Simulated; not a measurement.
A sound run on KTiS2 (R-3m), volume scaled by 0.85, no spin polarisation (DFT, PBE, PAW with the program's default frozen-core files, scalar-relativistic):

```yaml
crystal:
  lattice:
    - [1.7347114358, 1.0015361144, 6.912093321]
    - [-1.7347114358, 1.0015361144, 6.912093321]
    - [0.0, -2.0030722288, 6.912093321]
  atoms:
    - { symbol: K, position: [0.5, 0.5, 0.5] }
    - { symbol: Ti, position: [0.0, 0.0, 0.0] }
    - { symbol: S, position: [0.729474, 0.729474, 0.729474] }
    - { symbol: S, position: [0.270526, 0.270526, 0.270526] }
kpoints:
  mp_grid: { grid: [9, 9, 9] }
scf:
  occupations: { method: fermi_dirac, width: 0.05 }
  lower_state_search: "off"
hamiltonian:
  xc: pbe
  pseudopotentials: { kind: paw }
output:
  forces: true
  stress: true
  eigenvalues: true
  write_density: true
  write_potential: true
  elf: true
  volumetric_format: npy
```

It converged in 7 iterations. The run has no spin polarisation. Pressure 13.64 GPa.

The input is then changed, output keys apart:

```diff
-  xc: pbe
+  xc: pbesol
+  hubbard: { sites: [{ species: Ti, l: d, u_eff: 2.0 }], double_counting: fll }
```

What does the program do with it?

The run converged. Free energy -5763.1315 eV against -5846.5529 eV (not comparable, since the functional, the files or the filling changed), cell moment 0.00 μB, pressure 10.60 GPa.
```
basis.fft_grid_basis auto: the FFT boxes are laid along the combinations [[1, -1, 0], [0, 1, 0], [0, -1, 1]] of the cell's own vectors, 3.469, 7.196 and 3.469 Å long. The dense box has 24×50×24 points. Along the cell's own vectors, as sized, it would have 50×50×50, 4.34 times as many. Of the 12 symmetry operations that the crystal satisfies within crystal.symmetry.tolerance (time reversal apart; o …
K: projections on atomic orbitals take those of the free atom [Ne] 3s2 3p6 4s1, of charge +0.00 (hamiltonian.pseudopotentials.projection_atoms); the dataset's partial waves leave at most 2.3e-7 of an orbital's norm unspanned inside its sphere
Ti: projections on atomic orbitals take those of the free atom [Ne] 3s2 3p6 3d2 4s2, of charge +0.00 (hamiltonian.pseudopotentials.projection_atoms); the dataset's partial waves leave at most 4.1e-7 of an orbital's norm unspanned inside its sphere
S: projections on atomic orbitals take those of the free atom [Ne] 3s2 3p4, of charge +0.00 (hamiltonian.pseudopotentials.projection_atoms); the dataset's partial waves leave at most 1.6e-7 of an orbital's norm unspanned inside its sphere
Engine: dft
Pseudopotentials: kind: paw
Pseudopotential: K, paw, valence charge 9, recommended cutoff 420 eV (normal), K.paw
Pseudopotential: Ti, paw, valence charge 12, recommended cutoff 420 eV (normal), Ti.paw
Pseudopotential: S, paw, valence charge 6, recommended cutoff 420 eV (normal), S.paw
Functional definition: PBEsol
  exchange = pbesol_x
  correlation = pbesol_c
Crystal: 4 atoms, lattice volume = 72.053 Å³
Basis set: ecut = 420 eV, 1403 PW (Γ), FFT grids on a1−a2, a2, −a2+a3, exchange–correlation on 48×100×48 points (8 copies of the dense FFT grid, shifted against one another)
[...]
  atom   4  S      0.00000000    -0.00000000    -1.15140493
  max |Σ_I F_I| component: 2.22e-16 eV/Å
--- Stress (GPa, compression-positive) ---
        9.586556      -0.000000       0.000000
       -0.000000       9.586556       0.000000
        0.000000       0.000000      12.636376
  P = ⅓ Tr σ = 10.6032 GPa (106.032 kbar)
--- Band table (eV; the first three rows and the last of 85) ---
  k-point 0: bands = ["-47.4104", "-23.7976", "-23.7976", "-23.6996", "-20.4141", "-4.7358", "-4.4202", "-3.6476", "-3.6476", "-2.0633", "4.2759", "6.3805", "6.3805", "8.2923", "9.0642", "9.0642", "10.4782", "10.4782", "10.8774", "13.1706", "13.1706"]
  k-point 1: bands = ["-47.4092", "-23.8127", "-23.8010", "-23.6966", "-20.3994", "-4.6814", "-4.3369", "-3.6831", "-3.6712", "-2.1092", "4.4714", "6.0712", "6.4293", "8.1128", "8.3745", "8.6501", "10.5687", "10.8832", "11.1432", "12.8443", "13.1178"]
  k-point 2: bands = ["-47.4062", "-23.8505", "-23.8094", "-23.6890", "-20.3618", "-4.4994", "-4.3538", "-3.7303", "-3.5462", "-2.2194", "4.9312", "5.5124", "6.5408", "6.6105", "8.0369", "8.2144", "10.4270", "11.3779", "11.6576", "12.6387", "13.1313"]
  k-point 84: bands = ["-47.4093", "-23.8127", "-23.8010", "-23.6967", "-20.3993", "-5.0807", "-3.8361", "-3.6713", "-3.1612", "-2.8350", "5.0448", "5.8758", "6.4547", "7.6667", "8.1034", "8.5814", "10.5511", "10.8662", "11.6547", "12.8956", "13.3007"]
Occupation matrices written to <dir>
```

Cost: of two timed runs behind this (inputs of 4 atoms), the shorter took 3 s of wall time and the longer 4.8 s, on 2 threads of Intel Xeon Platinum 8488C (Sapphire Rapids). Launch command: `dft run input.yaml --threads 2 --pin off --max-ram 6144MiB --backend cpu --events-out ev --progress --plain --runs-dir out`. The hosts were shared with other jobs. The program was a development build.
